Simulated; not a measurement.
**GeSe under changes of volume**

One of the cells (22.151 Å³/atom); the others are scaled copies at fixed shape and fractional positions:

```
Se Ge
1.0
     0.00000    2.80845    2.80845
     2.80845    0.00000    2.80845
     2.80845    2.80845    0.00000
Se Ge
1 1
Direct
  0.50000 0.50000 0.50000
  0.00000 0.00000 0.00000
```

Measurements of this composition are mostly on another form, of space group No. 62.

```yaml
Program: an electronic-structure code
Functional: PBEsol
Potentials_or_basis: all-electron LAPW, scalar-relativistic
Cutoff: 212 eV (chosen from the basis error)
Basis_error_allowed: 0.001 eV/atom
k_mesh: 8 × 8 × 8
Occupations: fermi-dirac, width 0.05 eV
Spin: no spin polarisation
```

```csv
volume (Å³/atom),energy over the lowest point (meV/atom),pressure (GPa),gap on the mesh (eV)
20.822,?,?,?
21.265,0.11,0.8,0.34
21.708,0.00,-0.6,0.27
22.151,3.54,-1.9,0.20
22.594,10.31,-3.0,0.14
23.037,20.00,-4.0,0.07
23.481,32.26,-4.9,0.02
```

**Question.** What does the run at 20.822 Å³/atom give?

**Answer.** Energy over the lowest point 4.28 meV/atom; pressure 2.3 GPa; gap on the mesh 0.42 eV.

Worked out: A Birch-Murnaghan fit of order 3 (a polynomial in V^(-2/3)) to the other rows has its minimum at 21.50 Å³/atom with B0 = V·E''(V) = 68 GPa and B' = 4.7. It gives 4.32 meV/atom at 20.822 Å³/atom, against the run's 4.28, and -dE/dV = 2.3 GPa, against 2.3.

Energies are extrapolated to zero smearing.

A mesh can miss the band edges. Spin-orbit coupling on Ge, Se is left out.

Time and hardware: 7 timed runs behind this (PBEsol single point; inputs of 2 atoms) needed 6.8 to 8.7 s of wall time each (median 8 s), on one thread of Arm Neoverse V1. Launch command: `dft run input.yaml --threads 1 --pin off --max-ram 3072MiB --backend cpu --events-out ev --progress --plain --runs-dir out`. The hosts were shared, so the times are rough. The program was a development build.
